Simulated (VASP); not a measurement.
InAs:

```xyz
4
Lattice="4.3114 0.0000 0.0000 -2.1557 3.7338 0.0000 0.0000 0.0000 7.0888" Properties=species:S:1:pos:R:3 pbc="T T T"
In    0.0076    2.4785   -0.0235
In    2.1555    1.2337    3.5663
As   -0.0212    2.4894    2.6598
As    2.1447    1.2355    6.2114
```

The cell comes from a database or a generator and needn't be the stable form of this composition.

The cell isn't the ideal one: atoms moved at random, drawn with an rms of 0.02 Å.

| Quantity | Value |
| --- | --- |
| Program | VASP 6.6.1 |
| Task | relaxation of the atoms |
| Functional | r2SCAN |
| Potentials or basis | VASP PAW PBE potentials, release 64 (In_d, As) |
| Cutoff | 520 eV |
| k mesh | 5 × 5 × 3 |
| Occupations | gaussian, width 0.05 eV |
| Spin | no spin polarisation |

At the start: pressure -0.0 GPa; volume 28.53 Å³/atom.

**Question.** Where does the relaxation end?

**Answer.** Over 9 steps the energy falls by 2.4 meV/atom; space group P6_3mc (No. 186, to 0.05 Å).

The path:
```
step  energy change (eV)  largest force (eV/Å)  pressure (GPa)
   1              0.0000                0.3412           -0.04
   2             -0.0077                0.1517           -0.04
   3             -0.0091                0.0572           -0.05
   4             -0.0091                0.0542           -0.06
   5             -0.0091                0.0549           -0.06
   6             -0.0095                0.0238           -0.06
   7             -0.0095                0.0113           -0.06
   8             -0.0095                0.0112           -0.05
   9             -0.0095                0.0040           -0.06
```

Final structure:
```
CELL_PARAMETERS angstrom
4.31140 0.00000 0.00000
-2.15570 3.73378 0.00000
0.00000 0.00000 7.08879
ATOMIC_POSITIONS crystal
In 0.33154 0.66410 0.00069
In 0.66355 0.33182 0.50071
As 0.33025 0.66512 0.37486
As 0.66481 0.33082 0.87495
```

Caveat: the PAW data sets were made with another functional, which shifts forces and pressure a little.

Run time: the r2SCAN relaxation behind this (4 atoms in its input) took 14 min of wall time on one MPI rank of Intel Xeon 6975P-C (Granite Rapids). The host was shared, so the time is rough.
